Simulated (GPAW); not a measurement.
Runs of GPAW 26.7.0 on CaF2 (Fluorite). Symmetry: Fm-3m, No. 225, cubic system. The conventional cell has a = 5.462 Å, b = 5.462 Å, c = 5.462 Å, α = 90.00°, β = 90.00°, γ = 90.00°. Ca (site symmetry m-3m) has 8 F at 2.37 Å as nearest neighbours. F (site symmetry -43m) is surrounded by 4 Ca at 2.37 Å. 

```csv
level,gap on the mesh (eV),pressure (GPa),relaxed volume (Å³/atom)
PBEsol+D4,7.36,0.2,12.97
PBEsol,7.31,0.1,13.09
PBEsol+D3(BJ),7.41,0.0,12.85
PBEsol+D3,(b),0.2,(c)
PBEsol+D3(BJ)+ATM,(a),0.0,12.88
```

Alike in all rows: task relaxation of cell and atoms; potentials or basis PAW data sets generated in the run's folder for this functional, pw; no spin polarisation; cell relaxed; k mesh 8 × 8 × 8; cutoff (eV) 800; smearing fermi-dirac 0.05 eV.

Q: Fill in the values left out.

A: (a) 7.40; (b) 7.38; (c) 12.93.

Caveats: the real-space grid changes only in steps as the cell moves.

A k mesh can miss the band edges.

Run times: 5 timed runs behind this (inputs of 3 atoms) took 46 to 96 s of wall time each (median 55 s), on one thread of Intel Xeon 6975P-C (Granite Rapids). The hosts were shared with other jobs, which can slow a run.
